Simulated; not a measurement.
The cell is COD entry 1509139, as deposited and not checked against the literature; nothing was relaxed.

A run on Ra: DFT, PBE, all-electron LAPW, scalar-relativistic. The input:

```yaml
crystal:
  lattice:
    - [-2.574, 2.574, 2.574]
    - [2.574, -2.574, 2.574]
    - [2.574, 2.574, -2.574]
  atoms:
    - { symbol: Ra, position: [0.0, 0.0, 0.0] }
kpoints:
  mp_grid: { grid: [10, 10, 10] }
scf:
  occupations: { method: fermi_dirac, width: 0.08 }
hamiltonian:
  xc: pbe
  pseudopotentials:
    kind: all_electron
    lapw: { basis_error: 0.0005, muffin_tin_radii: { Ra: 2.497 } }
output:
  forces: true
  stress: true
  eigenvalues: true
```

Question: Can this result be used?

Answer: No. The input was rejected before any iteration. The typed spheres overlap: twice 2.497 Å exceeds the shortest distance, 4.458 Å; smaller radii, or none typed, cure it. It says:
```
Error: `kind: all_electron` solves this crystal on LAPW (the input types lapw, or this build lists no dataset of some species for it), and no LAPW basis is found for it: the given muffin-tin radii of Ra and Ra, or the smallest supported ones, add up to 4.994 Å, and 4.458 Å are free between these atoms; give smaller radii, or leave one out; where each species has a listed dataset, leave lapw and dirac_shells out and run without spin–orbit coupling, or set another kind (and leave the keys of all_electron out)
```
 The same cell converged in the base run, which differs by not having this change: all sphere radii typed as 2.497 A.
